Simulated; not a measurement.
**Moment against volume in CrSe2 (C2/m)**

```
Cr Se
1.0
     2.99617   -1.72889    0.00000
     2.99617    1.72889    0.00000
    -0.95370    0.00000   11.73764
Cr Se
1 2
Direct
  0.00000 0.00000 0.00000
  0.68673 0.68673 0.12705
  0.31327 0.31327 0.87295
```

The reference geometry is a structure from the Materials Project; nothing is relaxed.

Common settings: LDA, 11×11×3 k mesh, Fermi–Dirac smearing of 0.1 eV. PAW means the program on its default frozen-core files; LAPW is all-electron LAPW. Site moments are integrated in spheres about the atoms, whose radii differ between the methods. Start moments of the first PAW run (μB): Cr1 3.

The cell shown is scaled evenly to other volumes, and every spin-polarised run starts from the same moments.

```json
{"V/V₀": "0.7", "Å³/atom": "28.37", "M PAW (μB/cell)": "0.00", "M LAPW (μB/cell)": "0.00", "largest site moment, PAW (μB)": "0.00", "P PAW (GPa)": "20.0", "P LAPW (GPa)": "20.0", "F − F(unpolarised), PAW (meV/atom)": "0"}
{"V/V₀": "0.76", "Å³/atom": "30.81", "M PAW (μB/cell)": "0.00", "M LAPW (μB/cell)": "0.00", "largest site moment, PAW (μB)": "0.00", "P PAW (GPa)": "10.4", "P LAPW (GPa)": "10.4", "F − F(unpolarised), PAW (meV/atom)": "0"}
{"V/V₀": "0.82", "Å³/atom": "33.24", "M PAW (μB/cell)": "0.00", "M LAPW (μB/cell)": "–", "largest site moment, PAW (μB)": "0.00", "P PAW (GPa)": "3.8", "P LAPW (GPa)": "–", "F − F(unpolarised), PAW (meV/atom)": "0"}
{"V/V₀": "0.88", "Å³/atom": "35.67", "M PAW (μB/cell)": "1.88", "M LAPW (μB/cell)": "–", "largest site moment, PAW (μB)": "1.86", "P PAW (GPa)": "1.9", "P LAPW (GPa)": "–", "F − F(unpolarised), PAW (meV/atom)": "?"}
{"V/V₀": "0.94", "Å³/atom": "38.10", "M PAW (μB/cell)": "2.08", "M LAPW (μB/cell)": "–", "largest site moment, PAW (μB)": "2.12", "P PAW (GPa)": "-1.1", "P LAPW (GPa)": "–", "F − F(unpolarised), PAW (meV/atom)": "-61"}
{"V/V₀": "1", "Å³/atom": "40.53", "M PAW (μB/cell)": "2.12", "M LAPW (μB/cell)": "2.13", "largest site moment, PAW (μB)": "2.26", "P PAW (GPa)": "-3.4", "P LAPW (GPa)": "-3.4", "F − F(unpolarised), PAW (meV/atom)": "?"}
{"V/V₀": "1.06", "Å³/atom": "42.97", "M PAW (μB/cell)": "2.15", "M LAPW (μB/cell)": "–", "largest site moment, PAW (μB)": "2.37", "P PAW (GPa)": "?", "P LAPW (GPa)": "–", "F − F(unpolarised), PAW (meV/atom)": "-140"}
{"V/V₀": "1.12", "Å³/atom": "45.40", "M PAW (μB/cell)": "2.17", "M LAPW (μB/cell)": "–", "largest site moment, PAW (μB)": "2.48", "P PAW (GPa)": "-6.2", "P LAPW (GPa)": "–", "F − F(unpolarised), PAW (meV/atom)": "-175"}
{"V/V₀": "1.2", "Å³/atom": "48.64", "M PAW (μB/cell)": "2.19", "M LAPW (μB/cell)": "2.19", "largest site moment, PAW (μB)": "2.62", "P PAW (GPa)": "-7.2", "P LAPW (GPa)": "-7.2", "F − F(unpolarised), PAW (meV/atom)": "-218"}
```

Task: Give the missing entry: row "1", column "F − F(unpolarised), PAW (meV/atom)".

Result: -102.

Task: Give the missing entry: row "1.06", column "P PAW (GPa)".

Result: -5.1.

Task: Fill in "F − F(unpolarised), PAW (meV/atom)" for the row "0.88".

Result: -19.

The moments are gone at V/V₀ = 0.82 (4 GPa) and below, and present from 0.88 (2 GPa) upwards, where the largest is 1.86 μB at first.

Task: How fast does the largest site moment change with volume about V₀?

Result: d ln m/d ln V ≈ ln(2.368/2.124)/ln(1.06/0.94) = 0.90. Wider spacing narrows the bands and raises the moment.

Task: Fit a third-order Birch–Murnaghan equation to the PAW pressures of the magnetic runs between 0.85 and 1.11 V₀. What are the zero-pressure volume and bulk modulus?

Result: V = 37.13 Å³/atom (0.916 V₀), B = 44 GPa, B′ = 3.3, with a worst miss of 0.04 GPa. Cell shape and inner coordinates are held, so these aren't the relaxed crystal's values unless symmetry fixes them.

The PAW files were made with PBE; the program remakes their cores once for the run's functional and then keeps them frozen.  The runs typed with the search for lower states off end where their start leads. The magnetic state is the one that this cell and start allow. It needn't be the compound's measured order, which may need a larger cell or be absent.

Run times: 22 timed runs behind this (inputs of 3 atoms) took 5.1 s to 2.9 min of wall time each (median 19 s), on 2 threads of Intel Xeon Platinum 8488C (Sapphire Rapids). Launch command: `dft run input.yaml --threads 2 --pin off --max-ram 6144MiB --backend cpu --events-out ev --progress --plain --runs-dir out`. The hosts were shared, and the program was a development build.
